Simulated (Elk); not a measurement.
The geometry is COD entry 1538737, unchecked; take it as a test cell.

A run on NdS: DFT, PBE, all-electron APW+lo, Dirac cores, scalar-relativistic bands (Elk 11.2.3 with local patches). The input:

```
tasks
  0
  110
  115
  15

xctype
  20

rgkmax
  8.0

gmaxvr
  16.0

lmaxapw
  10

lmaxo
  7

lmaxi
  3

nrmtscf
  2.0

nempty
  8

epspot
  1e-06

epsengy
  1e-05

maxscl
  60

hmaxvr
  6.0

lradstp
  4

swidth
  0.001

mixtype
  0

beta0
  0.05

reducebf
  0.5

spinpol
  .true.

tforce
  .true.

sppath
  './'

avec
  0.00000000000 5.37627082456 5.37627082456
  5.37627082456 0.00000000000 5.37627082456
  5.37627082456 5.37627082456 0.00000000000

atoms
  2
  'Nd.in'
  1
  0.000000000000 0.000000000000 0.000000000000   0.000 0.000 -0.500
  'S.in'
  1
  0.500000000000 0.500000000000 0.500000000000   0.000 0.000 0.000

ngridk
  9 9 9
```

Sphere radii set in the species files: Nd 2.77, S 2.18 bohr.

Total energy and RMS change of the potential by loop (first and last loops):

```csv
loop,E (Ha),RMS ΔV (Ha)
1,-10023.916788,–
2,-10028.442398,2.13e+00
3,-10029.642662,1.99e+00
4,-10030.073003,1.89e+00
5,-10030.191134,1.79e+00
53,-10029.500446,1.53e-01
54,-10029.496544,1.45e-01
55,-10029.492841,1.38e-01
56,-10029.489327,1.31e-01
57,-10029.485987,1.24e-01
58,-10029.482824,1.18e-01
59,-10029.479824,1.12e-01
60,-10029.476973,–
```

Problem. Can this result be used?

Solution. No. The loop stopped after 60 iterations without meeting its targets: with linear mixing, beta0 = 0.05 the potential settles too slowly.

The Elk run behind this (2 atoms in its input) lasted 3 min of wall time on one thread (processor not recorded).
